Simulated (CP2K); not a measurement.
# KI (Fm-3m) in CP2K: a series of runs

Runs on KI. Level: LDA. Tasks: single point, equation of state.

All numbers are computed with CP2K 2026.2; they aren't measurements. Logs are shortened: lines on timing, memory, paths and dates and some standing lists are left out, and cuts for length are marked.

## (1) The structure

Symmetry: Fm-3m, No. 225, cubic system. Conventional cell: a = 7.066 Å, b = 7.066 Å, c = 7.066 Å, α = 90.00°, β = 90.00°, γ = 90.00°. I (site symmetry m-3m) has 6 K at 3.53 Å as nearest neighbours. K (site symmetry m-3m) has 6 I at 3.53 Å as nearest neighbours.

## (2) Single point, LDA, 44.09 Å³/atom

ki_eos.inp reads:

```
&GLOBAL
  PROJECT ki_eos
  RUN_TYPE ENERGY_FORCE
  PRINT_LEVEL LOW
&END GLOBAL
&FORCE_EVAL
  METHOD QS
  STRESS_TENSOR ANALYTICAL
  &DFT
    BASIS_SET_FILE_NAME BASIS_MOLOPT_UZH
    POTENTIAL_FILE_NAME GTH_POTENTIALS
    &MGRID
      CUTOFF 450
      REL_CUTOFF 60
      NGRIDS 5
    &END MGRID
    &QS
      METHOD GPW
      EPS_DEFAULT 1.0E-10
    &END QS
    &KPOINTS
      SCHEME MONKHORST-PACK 7 7 7
      GAMMA_CENTERED T
      SYMMETRY T
      SYMMETRY_BACKEND SPGLIB
    &END KPOINTS
    &SCF
      SCF_GUESS ATOMIC
      EPS_SCF 1.0E-6
      MAX_SCF 100
      ADDED_MOS 10
      CHOLESKY OFF
      EPS_EIGVAL 1.0E-7
      &DIAGONALIZATION ON
        ALGORITHM STANDARD
      &END DIAGONALIZATION
      &MIXING ON
        METHOD BROYDEN_MIXING
        ALPHA 0.4
        BETA 1.5
        NBUFFER 8
      &END MIXING
      &SMEAR ON
        METHOD FERMI_DIRAC
        ELECTRONIC_TEMPERATURE [K] 580.226
      &END SMEAR
    &END SCF
    &XC
      &XC_FUNCTIONAL
        &LDA_X
        &END LDA_X
        &LDA_C_PW
        &END LDA_C_PW
      &END XC_FUNCTIONAL
    &END XC
    &PRINT
      &KPOINTS ON
      &END KPOINTS
      &MULLIKEN ON
      &END MULLIKEN
      &MO ON
        ENERGIES T
        OCCUPATION_NUMBERS T
        &EACH
          QS_SCF 0
        &END EACH
        ADD_LAST NUMERIC
      &END MO
    &END PRINT
  &END DFT
  &SUBSYS
    &CELL
      A 4.9960983178 0.0000000000 0.0000000000
      B 2.4980491589 4.3267480630 0.0000000000
      C 2.4980491589 1.4422493543 4.0792971945
      PERIODIC XYZ
    &END CELL
    &COORD
      I   4.9960983178 2.8844987086 2.0396485972
      K   0.0000000000 0.0000000000 0.0000000000
    &END COORD
    &KIND I
      BASIS_SET TZVP-MOLOPT-PBE-GTH-q7
      POTENTIAL GTH-PADE-q7
    &END KIND
    &KIND K
      BASIS_SET TZVP-MOLOPT-PBE-GTH-q9
      POTENTIAL GTH-PADE-q9
    &END KIND
    &PRINT
      &ATOMIC_COORDINATES ON
      &END ATOMIC_COORDINATES
      &CELL ON
      &END CELL
      &SYMMETRY ON
      &END SYMMETRY
    &END PRINT
  &END SUBSYS
  &PRINT
    &FORCES ON
    &END FORCES
    &STRESS_TENSOR ON
    &END STRESS_TENSOR
  &END PRINT
&END FORCE_EVAL
```

Potentials or basis: GTH_POTENTIALS I GTH-PADE-q7, K GTH-PADE-q9; TZVP-MOLOPT-PBE-GTH basis.

On the command line:

```console
> OMP_NUM_THREADS=2 cp2k.psmp -i ki_eos.inp -o ki_eos.out
```

ki_eos.out:

```text

 CP2K| version string:                                       CP2K version 2026.2
 CP2K| Input file name                                                ki_eos.inp

 GLOBAL| Force Environment number                                              1
 GLOBAL| Basis set file name                                    BASIS_MOLOPT_UZH
 GLOBAL| Potential file name                                      GTH_POTENTIALS
 GLOBAL| MM Potential file name                                     MM_POTENTIAL
 GLOBAL| Coordinate file name                                      __STD_INPUT__
 GLOBAL| Method name                                                        CP2K
 GLOBAL| Project name                                                     ki_eos
 GLOBAL| Run type                                                   ENERGY_FORCE
 GLOBAL| FFT library                                                       FFTW3
[... 5 lines left out ...]
 GLOBAL| Global print level                                                  LOW
 GLOBAL| Total number of message passing processes                             1
 GLOBAL| Number of threads for this process                                    2
 GLOBAL| CPU model name                                                  UNKNOWN

 CELL| Volume [angstrom^3]:                                            88.181591
 CELL| Vector a [angstrom]:       4.996     0.000     0.000   |a| =     4.996098
 CELL| Vector b [angstrom]:       2.498     4.327     0.000   |b| =     4.996098
 CELL| Vector c [angstrom]:       2.498     1.442     4.079   |c| =     4.996098
 CELL| Angle (b,c), alpha [degree]:                                    60.000000
 CELL| Angle (a,c), beta  [degree]:                                    60.000000
 CELL| Angle (a,b), gamma [degree]:                                    60.000000
 CELL| Numerically orthorhombic:                                              NO
 CELL| Periodicity                                                           XYZ

 CELL_REF| Volume [angstrom^3]:                                        88.181591
 CELL_REF| Vector a [angstrom     4.996     0.000     0.000   |a| =     4.996098
 CELL_REF| Vector b [angstrom     2.498     4.327     0.000   |b| =     4.996098
 CELL_REF| Vector c [angstrom     2.498     1.442     4.079   |c| =     4.996098
 CELL_REF| Angle (b,c), alpha [degree]:                                60.000000
 CELL_REF| Angle (a,c), beta  [degree]:                                60.000000
 CELL_REF| Angle (a,b), gamma [degree]:                                60.000000
 CELL_REF| Numerically orthorhombic:                                          NO
 CELL_REF| Periodicity                                                       XYZ

[... 9 lines left out ...]

  Total number of            - Atomic kinds:                                   2
                             - Atoms:                                          2
                             - Shell sets:                                     2
                             - Shells:                                        15
                             - Primitive Cartesian functions:                 10
                             - Cartesian basis functions:                     37
                             - Spherical basis functions:                     35

  Maximum angular momentum of- Orbital basis functions:                        2
                             - Local part of the GTH pseudopotential:          2
                             - Non-local part of the GTH pseudopotential:      4
[... 88 lines left out ...]
     4 Broy./Diag. 0.40E+00    1.0     0.01016158       -39.8551944876 -5.86E-02
     5 Broy./Diag. 0.40E+00    1.0     0.00127043       -39.8972365518 -4.20E-02
     6 Broy./Diag. 0.40E+00    1.0     0.00082901       -39.8984849725 -1.25E-03
     7 Broy./Diag. 0.40E+00    1.0     0.00014661       -39.8896773264  8.81E-03
     8 Broy./Diag. 0.40E+00    1.0     0.00017593       -39.8863371447  3.34E-03
     9 Broy./Diag. 0.40E+00    1.0     0.00011968       -39.8858843438  4.53E-04
    10 Broy./Diag. 0.40E+00    1.0     0.00002193       -39.8860206123 -1.36E-04
    11 Broy./Diag. 0.40E+00    1.0     0.00001035       -39.8860842469 -6.36E-05
    12 Broy./Diag. 0.40E+00    1.0     0.00000055       -39.8860664519  1.78E-05

  *** SCF run converged in    12 steps ***

  Electronic density on regular grids:        -16.0000000001       -0.0000000001
  Core density on regular grids:               15.9999999978       -0.0000000022
  Total charge density on r-space grids:       -0.0000000022
  Total charge density g-space grids:          -0.0000000022

  Overlap energy of the core charge distribution:               0.00000000000000
  Self energy of the core charge distribution:                -81.80748961442467
  Core Hamiltonian energy:                                     18.22910836403854
  Hartree energy:                                              30.17524358301889
  Exchange-correlation energy:                                 -6.48292878455998
  Electronic entropic energy:                                  -0.00000000000000
  Fermi energy:                                                 0.07505915997018

  Total energy:                                               -39.88606645192722
  Total energy (extrapolated to T->0):                        -39.88606645192722

 MO| EIGENVALUES AND OCCUPATION NUMBERS FOR K POINT 1
 MO|
 MO|  Index      Eigenvalue [a.u.]        Eigenvalue [eV]             Occupation
 MO|      1              -1.057705             -28.781620               2.000000
 MO|      2              -0.447709             -12.182787               2.000000
 MO|      3              -0.442833             -12.050101               2.000000
 MO|      4              -0.442833             -12.050101               2.000000
 MO|      5              -0.374285             -10.184815               2.000000
 MO|      6              -0.046026              -1.252426               2.000000
[... 335 lines left out ...]
 MO|     17               0.406092              11.050318               0.000000
 MO|     18               0.572147              15.568904               0.000000
 MO| Sum:                                                              16.000000
 MO| E(Fermi):            0.075059 a.u.          2.042464 eV
 MO| Band gap:            0.191073 a.u.          5.199358 eV

 [... the levels of further k-points ...]

 !-----------------------------------------------------------------------------!
                     Mulliken Population Analysis

 #  Atom  Element  Kind  Atomic population                           Net charge
       1     I        1          7.540224                             -0.540224
       2     K        2          8.459776                              0.540224
 # Total charge                             16.000000                  0.000000

 !-----------------------------------------------------------------------------!

 ENERGY| Total FORCE_EVAL ( QS ) energy [hartree]            -39.886065110390625

 FORCES| Atomic forces [hartree/bohr]
 FORCES|   Atom     x               y               z               |f|
 FORCES|      1 -3.28511597E-14 -1.06045004E-12 -1.05488650E-12   1.49613469E-12
 FORCES|      2 -4.85853310E-14  1.04072932E-12  1.04369273E-12   1.47471101E-12
 FORCES| Sum    -8.14364907E-14 -1.97207151E-14 -1.11937726E-14
 FORCES| Total atomic force                                       8.45346625E-14

 STRESS| Analytical stress tensor [bar]
 STRESS|                        x                   y                   z
 STRESS|      x       -1.39481176093E+04   3.54091032145E-03  -4.59811484437E-03
 STRESS|      y        3.54091032145E-03  -1.39481204993E+04   8.18882391873E-05
 STRESS|      z       -4.59811484437E-03   8.18882391873E-05  -1.39481060664E+04
 STRESS| 1/3 Trace                                            -1.39481147250E+04
 STRESS| Determinant                                          -2.71360438605E+12

 STRESS| Eigenvectors and eigenvalues of the analytical stress tensor [bar]
 STRESS|                        1                   2                   3
 STRESS| Eigenvalues  -1.39481233257E+04  -1.39481164682E+04  -1.39481043811E+04
 STRESS|      x          -0.612721632224      0.711317174213     -0.344383621960
 STRESS|      y           0.772474321542      0.631075799243     -0.070899634469
 STRESS|      z          -0.166900041831      0.309469244480      0.936148045321
```

Run time: 15 s. Hardware: 2 threads of Arm Neoverse V1, shared host; peak memory 0.34 GiB.

Results:

| Property | Result |
| --- | --- |
| Free energy | -1085.3550 eV |
| Pressure | -1.4 GPa |
| Band gap on the k mesh | 3.65 eV, direct |
| Mulliken charges | I -0.54; K +0.54 e |

Caveat: Mulliken charges move with the basis; spin-orbit coupling is left out, which moves the levels of the heavy elements; the basis of atomic orbitals isn't converged, which shifts pressures, moduli and gaps.

## (3) Single point, LDA, 43.21 Å³/atom (volume scaled by 0.98)

Edit ki_eos.inp of step 2 so:

```diff
@@ -11,2 +11,3 @@
     POTENTIAL_FILE_NAME GTH_POTENTIALS
+    WFN_RESTART_FILE_NAME previous-RESTART.kp
     &MGRID
@@ -27,3 +28,3 @@
     &SCF
-      SCF_GUESS ATOMIC
+      SCF_GUESS RESTART
       EPS_SCF 1.0E-6
@@ -72,5 +73,5 @@
     &CELL
-      A 4.9960983178 0.0000000000 0.0000000000
-      B 2.4980491589 4.3267480630 0.0000000000
-      C 2.4980491589 1.4422493543 4.0792971945
+      A 4.9625664463 0.0000000000 0.0000000000
+      B 2.4812832231 4.2977086104 0.0000000000
+      C 2.4812832231 1.4325695368 4.0519185360
       PERIODIC XYZ
@@ -78,3 +79,3 @@
     &COORD
-      I   4.9960983178 2.8844987086 2.0396485972
+      I   4.9625664463 2.8651390736 2.0259592680
       K   0.0000000000 0.0000000000 0.0000000000
```

Potentials or basis: GTH_POTENTIALS I GTH-PADE-q7, K GTH-PADE-q9; TZVP-MOLOPT-PBE-GTH basis.

On the command line:

```console
> OMP_NUM_THREADS=2 cp2k.psmp -i ki_eos.inp -o ki_eos.out
```

It took 18 s on 2 threads of Arm Neoverse V1, shared host; peak memory 0.34 GiB.

Results (log left out):

| Item | Value |
| --- | --- |
| Free energy | -1085.3694 eV |
| Pressure | -1.2 GPa |
| Band gap on the k mesh | 3.70 eV, direct |
| Mulliken charges | I -0.53; K +0.53 e |

Caveat: Mulliken charges move with the basis; spin-orbit coupling is left out, which moves the levels of the heavy elements; the basis of atomic orbitals isn't converged, which shifts pressures, moduli and gaps.

## (4) Single point, LDA, 44.97 Å³/atom (volume scaled by 1.02)

Edit ki_eos.inp of step 3 so:

```diff
@@ -73,5 +73,5 @@
     &CELL
-      A 4.9625664463 0.0000000000 0.0000000000
-      B 2.4812832231 4.2977086104 0.0000000000
-      C 2.4812832231 1.4325695368 4.0519185360
+      A 5.0291860259 0.0000000000 0.0000000000
+      B 2.5145930129 4.3554028588 0.0000000000
+      C 2.5145930129 1.4518009529 4.1063131950
       PERIODIC XYZ
@@ -79,3 +79,3 @@
     &COORD
-      I   4.9625664463 2.8651390736 2.0259592680
+      I   5.0291860258 2.9036019058 2.0531565975
       K   0.0000000000 0.0000000000 0.0000000000
```

On the command line:

```console
> OMP_NUM_THREADS=2 cp2k.psmp -i ki_eos.inp -o ki_eos.out
```

Run time: 18 s. Hardware: 2 threads of Arm Neoverse V1, shared host; peak memory 0.4 GiB.

The run converged. Its results:

```yaml
Free_energy: -1085.3387 eV
Pressure: -1.6 GPa
Band_gap_on_the_k_mesh: 3.60 eV, direct
Mulliken_charges: I -0.55; K +0.55 e
```

Caveat: Mulliken charges move with the basis; spin-orbit coupling is left out, which moves the levels of the heavy elements; an odd mesh through Γ misses points on the zone boundary, where band edges often lie; the basis of atomic orbitals isn't converged, which shifts pressures, moduli and gaps.

## (5) Single point, LDA, 42.33 Å³/atom (volume scaled by 0.96)

Edit ki_eos.inp of step 4 so:

```diff
@@ -73,5 +73,5 @@
     &CELL
-      A 5.0291860259 0.0000000000 0.0000000000
-      B 2.5145930129 4.3554028588 0.0000000000
-      C 2.5145930129 1.4518009529 4.1063131950
+      A 4.9285751984 0.0000000000 0.0000000000
+      B 2.4642875992 4.2682713262 0.0000000000
+      C 2.4642875992 1.4227571087 4.0241647983
       PERIODIC XYZ
@@ -79,3 +79,3 @@
     &COORD
-      I   5.0291860258 2.9036019058 2.0531565975
+      I   4.9285751984 2.8455142174 2.0120823992
       K   0.0000000000 0.0000000000 0.0000000000
```

On the command line:

```console
> OMP_NUM_THREADS=2 cp2k.psmp -i ki_eos.inp -o ki_eos.out
```

Run time: 19 s. Hardware: 2 threads of Arm Neoverse V1, shared host; peak memory 0.34 GiB.

The run converged. Its results:

| Item | Value |
| --- | --- |
| Free energy | -1085.3815 eV |
| Pressure | -1.0 GPa |
| Band gap on the k mesh | 3.75 eV, direct |
| Mulliken charges | I -0.53; K +0.53 e |

Caveat: Mulliken charges move with the basis; spin-orbit coupling is left out, which moves the levels of the heavy elements; the basis of atomic orbitals isn't converged, which shifts pressures, moduli and gaps.

## (6) Single point, LDA, 45.85 Å³/atom (volume scaled by 1.04)

Edit ki_eos.inp of step 5 so:

```diff
@@ -73,5 +73,5 @@
     &CELL
-      A 4.9285751984 0.0000000000 0.0000000000
-      B 2.4642875992 4.2682713262 0.0000000000
-      C 2.4642875992 1.4227571087 4.0241647983
+      A 5.0618439931 0.0000000000 0.0000000000
+      B 2.5309219965 4.3836854880 0.0000000000
+      C 2.5309219965 1.4612284960 4.1329783136
       PERIODIC XYZ
@@ -79,3 +79,3 @@
     &COORD
-      I   4.9285751984 2.8455142174 2.0120823992
+      I   5.0618439931 2.9224569920 2.0664891568
       K   0.0000000000 0.0000000000 0.0000000000
```

Potentials or basis: GTH_POTENTIALS I GTH-PADE-q7, K GTH-PADE-q9; TZVP-MOLOPT-PBE-GTH basis.

On the command line:

```console
> OMP_NUM_THREADS=2 cp2k.psmp -i ki_eos.inp -o ki_eos.out
```

It took 13 s on 2 threads of Arm Neoverse V1, shared host; peak memory 0.4 GiB.

The run converged. Its results:

- Free energy: -1085.3208 eV
- Pressure: -1.7 GPa
- Band gap on the k mesh: 3.56 eV, direct
- Mulliken charges: I -0.55; K +0.55 e

Caveat: Mulliken charges move with the basis; spin-orbit coupling is left out, which moves the levels of the heavy elements; an odd mesh through Γ misses points on the zone boundary, where band edges often lie; the basis of atomic orbitals isn't converged, which shifts pressures, moduli and gaps.

## (7) Single point, LDA, 41.45 Å³/atom (volume scaled by 0.94)

Edit ki_eos.inp of step 6 so:

```diff
@@ -73,5 +73,5 @@
     &CELL
-      A 5.0618439931 0.0000000000 0.0000000000
-      B 2.5309219965 4.3836854880 0.0000000000
-      C 2.5309219965 1.4612284960 4.1329783136
+      A 4.8941085099 0.0000000000 0.0000000000
+      B 2.4470542549 4.2384222984 0.0000000000
+      C 2.4470542549 1.4128074328 3.9960228651
       PERIODIC XYZ
@@ -79,3 +79,3 @@
     &COORD
-      I   5.0618439931 2.9224569920 2.0664891568
+      I   4.8941085098 2.8256148656 1.9980114326
       K   0.0000000000 0.0000000000 0.0000000000
```

On the command line:

```console
> OMP_NUM_THREADS=2 cp2k.psmp -i ki_eos.inp -o ki_eos.out
```

It took 20 s on 2 threads of Arm Neoverse V1, shared host; peak memory 0.34 GiB.

It converged, with:

| Property | Result |
| --- | --- |
| Free energy | -1085.3910 eV |
| Pressure | -0.7 GPa |
| Band gap on the k mesh | 3.80 eV, direct |
| Mulliken charges | I -0.52; K +0.52 e |

Caveat: Mulliken charges move with the basis; spin-orbit coupling is left out, which moves the levels of the heavy elements; the basis of atomic orbitals isn't converged, which shifts pressures, moduli and gaps.

## (8) Single point, LDA, 46.74 Å³/atom (volume scaled by 1.06)

Edit ki_eos.inp of step 7 so:

```diff
@@ -73,5 +73,5 @@
     &CELL
-      A 4.8941085099 0.0000000000 0.0000000000
-      B 2.4470542549 4.2384222984 0.0000000000
-      C 2.4470542549 1.4128074328 3.9960228651
+      A 5.0940859069 0.0000000000 0.0000000000
+      B 2.5470429535 4.4116078044 0.0000000000
+      C 2.5470429535 1.4705359348 4.1593037260
       PERIODIC XYZ
@@ -79,3 +79,3 @@
     &COORD
-      I   4.8941085098 2.8256148656 1.9980114326
+      I   5.0940859070 2.9410718696 2.0796518630
       K   0.0000000000 0.0000000000 0.0000000000
```

On the command line:

```console
> OMP_NUM_THREADS=2 cp2k.psmp -i ki_eos.inp -o ki_eos.out
```

It took 18 s on 2 threads of Arm Neoverse V1, shared host; peak memory 0.4 GiB.

The run converged. Its results:

| Quantity | Value |
| --- | --- |
| Free energy | -1085.3013 eV |
| Pressure | -1.8 GPa |
| Band gap on the k mesh | 3.52 eV, direct |
| Mulliken charges | I -0.55; K +0.55 e |

Caveat: Mulliken charges move with the basis; spin-orbit coupling is left out, which moves the levels of the heavy elements; an odd mesh through Γ misses points on the zone boundary, where band edges often lie; the basis of atomic orbitals isn't converged, which shifts pressures, moduli and gaps.

## (9) Equation of state, LDA

Potentials or basis: GTH_POTENTIALS I GTH-PADE-q7, K GTH-PADE-q9; TZVP-MOLOPT-PBE-GTH basis.

No new run: the results of the series are fitted here.

What came out:

```yaml
Equilibrium_volume: "39.37 Å³/atom (rough: see the caveat)"
Bulk_modulus: 16.4 GPa (rough)
```

Energy against volume, from the lowest point:
| volume (Å³/atom) | energy (meV/atom) |
| --- | --- |
| 41.445 | 0.00 |
| 42.327 | 4.77 |
| 43.209 | 10.83 |
| 44.091 | 18.00 |
| 44.973 | 26.14 |
| 45.854 | 35.12 |
| 46.736 | 44.84 |

Caveat: the minimum lies near or beyond the end of the volumes run; the basis of atomic orbitals isn't converged, which shifts pressures, moduli and gaps.
